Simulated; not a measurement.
## NaHF₂: what symmetry allows forces and stress to be

```
CELL_PARAMETERS angstrom
1.72845 0.99792 4.63887
-1.72845 0.99792 4.63887
0.00000 -1.99584 4.63887
ATOMIC_POSITIONS crystal
Na 0.00000 0.00000 0.00000
H 0.50000 0.50000 0.50000
F 0.43505 0.43505 0.35990
F 0.59000 0.59000 0.59000
```

These are results of an electronic-structure code, DFT PBE, scalar-relativistic, plane waves, PAW, not measurements.

Plane waves to 420 eV, a k mesh through Γ of 9×9×9 on the computed 4-atom cell and Gaussian smearing (0.02 eV); no spin polarisation.

This distorted cell has space group Cm, with 2 operations.

Problem. Without a calculation: in which directions can each atom feel a force?

Solution. A force must be left unchanged by every operation that keeps its atom in place, so it lies in the space that those operations leave fixed. Atoms that the group maps onto each other feel forces of one size.
| atom | site symmetry | operations at the site | equivalent to atom | allowed force (Cartesian) |
| --- | --- | --- | --- | --- |
| Na1 | m | 2 | 1 | in the plane normal to (1.00, 0.00, 0.00) |
| H2 | m | 2 | 2 | in the plane normal to (1.00, 0.00, 0.00) |
| F3 | m | 2 | 3 | in the plane normal to (1.00, 0.00, 0.00) |
| F4 | m | 2 | 4 | in the plane normal to (1.00, 0.00, 0.00) |

That leaves 8 independent force components of 12, tied by 2 conditions that the forces sum to zero, so 6 remain. A relaxation in this cell that keeps the symmetry moves the atoms in these directions alone.

Problem. And the stress tensor?

Solution. It must be invariant under the point group, which leaves 4 independent components: xz, xy vanish.

Problem. Do the computed values obey this?

Solution. Yes. Forces (eV/Å):
```
Na1  0.000  0.217 -0.051
H2   0.000  0.450  0.048
F3   0.000 -0.602  2.404
F4   0.000 -0.064 -2.401
```

Stress (GPa, compression positive, xx yy zz yz xz xy): 4.09 2.54 -13.50 -0.04 0.00 0.00. The program imposes the same operations on density, forces and stress, so this confirms the analysis and is no independent test of the calculation.

Time and hardware: the PBE single point behind this (4 atoms in its input) took 12 s of wall time on one thread (processor not recorded). The command was `dft run input.yaml --threads 1 --pin off --max-ram 1331MiB --backend cpu --events-out ev --progress --plain --runs-dir out`. The program was a development build.
